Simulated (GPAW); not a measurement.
Crystal: AlCu.

```
Cu Al
1.0
     2.99751    0.00000    0.00000
     0.00000    2.99751    0.00000
     0.00000    0.00000    2.99751
Cu Al
1 1
Direct
  0.50000 0.50000 0.50000
  0.00000 0.00000 0.00000
```

The cell comes from a database or a generator and needn't be the stable form of this composition.

```yaml
Program: GPAW 26.7.0
Task: relaxation of cell and atoms
Functional: PBEsol
Dispersion: D4
Potentials_or_basis: PAW data sets generated in the run's folder for this functional
Cutoff: 600 eV
Basis: pw
k_mesh: 9 × 9 × 9
Occupations: fermi-dirac, width 0.05 eV
Spin: no spin polarisation
```

At the start: pressure -6.7 GPa; volume 13.47 Å³/atom.

How do energy, volume and symmetry change on relaxing?

Over 4 steps the energy falls by 16.1 meV/atom and the volume is 12.72 Å³/atom (-5.5 %); space group Pm-3m (No. 221, to 0.05 Å).

Step by step:
| step | energy change (eV) | largest force (eV/Å) | pressure (GPa) | volume (Å³) |
| --- | --- | --- | --- | --- |
| 1 | 0.0000 | 0.0000 | -6.66 | 26.93 |
| 2 | -0.0120 | 0.0000 | -5.41 | 26.61 |
| 3 | -0.0320 | 0.0000 | 0.52 | 25.35 |
| 4 | -0.0322 | 0.0000 | -0.03 | 25.45 |

Final structure:
```yaml
crystal:
  lattice:
    - [2.94146, 0.00000, 0.00000]
    - [0.00000, 2.94146, 0.00000]
    - [0.00000, 0.00000, 2.94146]
  atoms:
    - { symbol: Cu, position: [0.50000, 0.50000, 0.50000] }
    - { symbol: Al, position: [0.00000, 0.00000, 0.00000] }
```

Caveat: with this Cu data set, volumes or pressures lay over 1.5 % or 2 GPa off other programs in two to four cells of ten; the real-space grid changes only in steps as the cell moves; pairwise dispersion overbinds metals, which lowers pressure and volume.

Cost: the PBEsol+D4 cell relaxation behind this (2 atoms in its input) took 55 s on one thread of Arm Neoverse V1. The host was shared with other jobs, which can slow a run.
